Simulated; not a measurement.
Molecular dynamics on a 2×2×2 supercell (16 atoms) of SnS (Fm-3m), relaxed with r2SCAN+rVV10. Forces come from r2SCAN in a PAW code: a Langevin thermostat at fixed volume, 800 K, steps of 1.5 fs. Computed, non-magnetic; the trajectory is short and the cell small, so nothing here is a converged average.

```yaml
crystal:
  lattice:
    - [0.0, 5.7768566579, 5.7768566579]
    - [5.7768566579, 0.0, 5.7768566579]
    - [5.7768566579, 5.7768566579, 0.0]
  atoms:
    - { symbol: Sn, position: [0.25, 0.25, 0.25] }
    - { symbol: S, position: [0.0, 0.0, 0.0] }
    - { symbol: Sn, position: [0.25, 0.25, 0.75] }
    - { symbol: S, position: [0.0, 0.0, 0.5] }
    - { symbol: Sn, position: [0.25, 0.75, 0.25] }
    - { symbol: S, position: [0.0, 0.5, 0.0] }
    - { symbol: Sn, position: [0.25, 0.75, 0.75] }
    - { symbol: S, position: [0.0, 0.5, 0.5] }
    - { symbol: Sn, position: [0.75, 0.25, 0.25] }
    - { symbol: S, position: [0.5, 0.0, 0.0] }
    - { symbol: Sn, position: [0.75, 0.25, 0.75] }
    - { symbol: S, position: [0.5, 0.0, 0.5] }
    - { symbol: Sn, position: [0.75, 0.75, 0.25] }
    - { symbol: S, position: [0.5, 0.5, 0.0] }
    - { symbol: Sn, position: [0.75, 0.75, 0.75] }
    - { symbol: S, position: [0.5, 0.5, 0.5] }
kpoints:
  mp_grid: { grid: [2, 2, 2] }
hamiltonian:
  xc: r2scan
scf:
  occupations: { method: fermi_dirac, width: 0.069 }
md:
  ensemble: nvt_langevin
  temperature: 800
  timestep: 1.5
  n_steps: 30
  initial_velocities: maxwell_boltzmann
  seed: 1477
```

Run as `dft run input.yaml --threads 4 --pin off --max-ram 3686MiB --backend cpu --events-out ev --progress --plain --runs-dir out`. Wall time 6.8 min on 4 threads of Arm Neoverse V1, with other jobs on the host; peak host memory 2.2 GiB.

```
step  t (fs)  T (K)  free energy F from step 0 (meV/atom)  kinetic energy (meV/atom)  largest force (eV/Å)
   0       0    750                                   0.0                       96.9                  0.00
   1     1.5    765                                   0.1                       98.8                  0.06
   2       3    792                                   0.5                      102.4                  0.13
   3     4.5    854                                   1.1                      110.4                  0.20
   4       6    889                                   2.1                      114.9                  0.26
   5     7.5    876                                   3.2                      113.2                  0.33
   6       9    870                                   4.6                      112.4                  0.39
   7    10.5    823                                   6.1                      106.3                  0.45
   8      12    858                                   7.9                      110.9                  0.50
   9    13.5    813                                   9.8                      105.0                  0.56
  10      15    770                                  11.9                       99.5                  0.61
  11    16.5    728                                  14.1                       94.1                  0.67
  12      18    772                                  16.4                       99.8                  0.74
  13    19.5    785                                  18.9                      101.4                  0.80
  14      21    778                                  21.5                      100.5                  0.86
  15    22.5    738                                  24.2                       95.3                  0.91
  16      24    688                                  27.1                       88.9                  0.97
  17    25.5    672                                  30.0                       86.9                  1.02
  18      27    659                                  33.0                       85.1                  1.08
  19    28.5    615                                  36.0                       79.4                  1.14
  20      30    555                                  38.7                       71.7                  1.19
  21    31.5    555                                  41.2                       71.7                  1.23
  22      33    570                                  43.5                       73.7                  1.26
  23    34.5    491                                  45.7                       63.4                  1.29
  24      36    530                                  47.9                       68.5                  1.31
  25    37.5    530                                  49.8                       68.5                  1.33
  26      39    542                                  51.5                       70.1                  1.33
  27    40.5    519                                  53.3                       67.0                  1.33
  28      42    520                                  55.0                       67.3                  1.33
  29    43.5    506                                  56.7                       65.4                  1.33
  30      45    501                                  58.2                       64.8                  1.32
```

The temperature starts at 750 K, is lowest at step 23 (491 K, 34.5 fs) and ends at 501 K. The thermostat hasn't had time to restore it. The atoms start on their lattice sites with kinetic energy alone, so much of it first passes into potential energy. By the last step the atoms have moved 0.20 Å in the root mean square, the drift of the whole cell taken out, 0.36 Å at most.

Positions (Å) and forces (eV/Å) at step 30:
```
Sn   2.938   3.011   2.850    -0.193  -0.368   0.366
S    0.367  -0.112   0.070    -0.784   0.131  -0.031
Sn   5.641   5.856   2.869     0.551  -0.059   0.561
S    2.681   3.041  -0.088     1.072  -0.734  -0.240
Sn   5.893   2.734   5.898    -0.609   0.897  -0.126
S    2.733   0.082   2.965     0.311  -0.478  -0.870
Sn   8.766   5.740   5.513    -0.676   0.422   0.706
S    5.726   2.811   2.840     0.593   0.281  -0.143
Sn   2.859   5.906   5.798     1.067  -0.403  -0.019
S    0.110   2.950   2.847    -0.275  -0.392   0.071
Sn   5.835   8.766   5.803     0.379  -0.630  -0.013
S    2.905   5.635   2.781    -0.419   0.813   0.466
Sn   5.807   5.854   8.725     0.025  -0.223  -0.688
S    3.054   2.907   5.623    -0.889   0.169   0.232
Sn   8.622   8.619   8.660    -0.075   0.310  -0.173
S    6.069   5.648   5.838    -0.076   0.265  -0.098
```
